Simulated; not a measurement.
Layered crystal of SnS2, relaxed:

```xyz
6
Lattice="3.6686 0.0000 0.0000 -1.8343 3.1771 0.0000 0.0000 0.0000 11.6523" Properties=species:S:1:pos:R:3 pbc="T T T"
Sn    0.0000    2.1181    7.2837
Sn    1.8343    1.0590    1.4575
S     1.8343    1.0590    8.7611
S     0.0000    2.1181    2.9350
S     0.0000    0.0000   -0.0228
S     0.0000    0.0000    5.8034
```

Theory: DFT PBE+D3(BJ), scalar-relativistic, plane waves, PAW. Settings: cutoff 420 eV, Γ-centred mesh 9×9×4 on the computed 6-atom cell, Gaussian smearing of 0.02 eV; no spin polarisation.

Problem. What does it cost to take out one layer and relax it free-standing?

Solution. 19.8 meV/Å² (77 meV/atom). The layer's area changes by -0.2 %. The gap on the mesh goes from 1.14 eV to 1.64 eV. The layer is isolated along c and computed on a 9×9×1 mesh.

Gaps are read on the k meshes alone.

An odd mesh misses points on the zone edge, so a gap read on it can be too wide.

The reference crystal is a form of SnS2, which isn't its usual structure.

Cost: of two of the runs behind this (PBE+D3(BJ) cell relaxation; inputs of 3 to 6 atoms), the shorter took 38 s of wall time and the longer 44 s, on 2 to 4 threads of Arm Neoverse V1 or Arm Neoverse V2. The hosts were shared, so the times are rough. The program was a development build.
